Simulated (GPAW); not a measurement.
Runs of GPAW 26.7.0 on Ag3Au4. The cell holds a slab with vacuum, 7 atoms: a = 2.915 Å, b = 2.915 Å, c = 29.192 Å, α = 90.00°, β = 90.00°, γ = 120.00°. 

| task | level | potentials or basis | cell | series job | gap on the mesh (eV) | largest force (eV/Å) | work function (eV) |
| --- | --- | --- | --- | --- | --- | --- | --- |
| single point | LDA | the program's PAW data sets (release 1.2.1) made for this functional, pw | the (0 0 1) slab of AgAu, cut from the database cell, not relaxed | - | none | 0.41 | 5.28 |
| single point | vdW-DF-cx | GPAW PAW data sets (gpaw-data 1.2.1), pw | the (0 0 1) slab of AgAu, cut from the database cell, not relaxed | - | none | (a) | 5.02 |
| single point | revPBE | the program's PAW data sets (release 1.2.1) made for this functional, pw | the (0 0 1) slab of AgAu, cut from the database cell, not relaxed | - | none | 0.28 | 4.69 |
| single point | BEEF-vdW | GPAW PAW data sets (gpaw-data 1.2.1), pw | the (0 0 1) slab of AgAu, cut from the database cell, not relaxed | - | none | (c) | (b) |

Alike in all rows: no spin polarisation; k mesh 10 × 10 × 1; cutoff (eV) 450; smearing fermi-dirac 0.05 eV.

Estimate the missing entries.

(a) 0.07; (b) 5.00; (c) 0.47.

Caveats: the PAW data sets were made with another functional, which shifts forces and pressure a little (some runs).

A k mesh can miss the band edges, and the runs leave out spin-orbit coupling on Ag, Au.

A gap of «none» marks a metal or a gap under the smearing width.

Wall-clock times with 7 atoms in the input: revPBE single point, 2 min; LDA single point, 3 min; BEEF-vdW single point, 3.4 min; vdW-DF-cx single point, 3.6 min. They ran on one thread of Intel Xeon Platinum 8375C (Ice Lake). Each time covers all that its run computed. The hosts were shared with other jobs.
